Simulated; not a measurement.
A plane-wave DFT run (scalar-relativistic PAW potentials unless the input names others): input and command.

```yaml
crystal:
  lattice:
    - [0.0, 4.6227381385, 4.6227381385]
    - [4.6227381385, 0.0, 4.6227381385]
    - [4.6227381385, 4.6227381385, 0.0]
  atoms:
    - { symbol: Cs, position: [0.25, 0.25, 0.25] }
    - { symbol: Cs, position: [0.75, 0.75, 0.75] }
    - { symbol: Pd, position: [0.0, 0.0, 0.0] }
    - { symbol: F, position: [0.7899800619, 0.2100199381, 0.2100199381] }
    - { symbol: F, position: [0.2100199381, 0.7899800619, 0.2100199381] }
    - { symbol: F, position: [0.2100199381, 0.7899800619, 0.7899800619] }
    - { symbol: F, position: [0.7899800619, 0.2100199381, 0.7899800619] }
    - { symbol: F, position: [0.2100199381, 0.2100199381, 0.7899800619] }
    - { symbol: F, position: [0.7899800619, 0.7899800619, 0.2100199381] }
basis:
  ecutwfc: "30 meV"
kpoints:
  mp_grid: { grid: [6, 6, 6] }
hamiltonian:
  xc: pbe
scf:
  occupations: { method: gaussian, width: 0.02 }
  max_iter: 80
output:
  forces: true
  eigenvalues: true
  stress: true
```

```bash
dft run input.yaml --threads 1 --pin off --max-ram 2560MiB --backend cpu --events-out ev --progress --plain --runs-dir out
```

Will this input run?

The program refuses it, because of a cutoff in the wrong unit (basis.ecutwfc: 420 → "30 meV"). With the sound run's settings it is accepted.

Abridged log:
```
Error: inconsistent input (basis.ecutwfc, kpoints): the smallest per-k basis holds n_pw = 0 plane waves (k-point 1, counted from 0 among those solved) but the deck needs at least 40 band(s) per channel, and no run solves more bands than the smallest per-k basis has plane waves; raise basis.ecutwfc until the smallest per-k basis, which caps the automatic band count, holds at least 40 plane waves
```